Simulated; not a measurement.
A crystal relaxed with r2SCAN in a PAW code has space group I4/mmm (No. 139) and a = 4.011 Å, c = 13.533 Å.

```json
{"atom": "K", "site": "4e", "x": "0.0000", "y": "0.0000", "z": "0.3559"}
{"atom": "Mg", "site": "2a", "x": "0.0000", "y": "0.0000", "z": "0.0000"}
{"atom": "Xx", "site": "4e", "x": "0.0000", "y": "0.0000", "z": "0.1478"}
{"atom": "Xx", "site": "4c", "x": "0.0000", "y": "0.5000", "z": "0.0000"}
```

With r2SCAN the valence top lies at Γ and the conduction bottom at Γ–X (0.57 of the way from Γ), 4.03 eV higher; the smallest vertical gap, at S₀–Γ (0.10 of the way from S₀), is 4.39 eV. HSE06 gives an indirect gap of 4.51 eV, from Γ to Γ–X (0.57 of the way from Γ); the least direct gap is 4.92 eV at S₀–Γ (0.10 of the way from S₀). Meshes: r2SCAN 10×10×10, HSE06 6×6×6. r2SCAN's ε∞ is 3.0 along x and y, 2.9 along z.

Question: Which element is Xx?
A. Li
B. Cs
C. I
D. H

Answer: D. Xx is H: K2MgH4 (started from an entry of an open crystallographic database) with hydrogen sites as listed. K is surrounded by 9 H at 2.80–2.84 Å; Mg is surrounded by 6 H at 2.00–2.01 Å; H is surrounded by 1 Mg at 2.00 Å and 5 K at 2.82–2.84 Å; H is surrounded by 2 Mg at 2.01 Å and 4 K at 2.80 Å.

(Simulation; spin polarisation is off.)

Where an edge lies off the special points, it is a point of the mesh or the k point where a search put PBE's edge or least direct gap, reused for the other functionals, whose own edges may lie a little apart.

Cost: 7 timed runs behind this (inputs of 7 atoms) took 8 s to 5.6 min of wall time each (median 19 s), on 2 threads of AMD EPYC 7R13 (Zen 3), plus one NVIDIA H100 GPU for 2 of the runs. Among them: PBE band structure, 8 s on 2 threads; HSE06 single point, 1.8 min on one NVIDIA H100 GPU, with 2 threads. Each time covers all that its run computed. The hosts were shared, so the times are rough. The program was a development build.
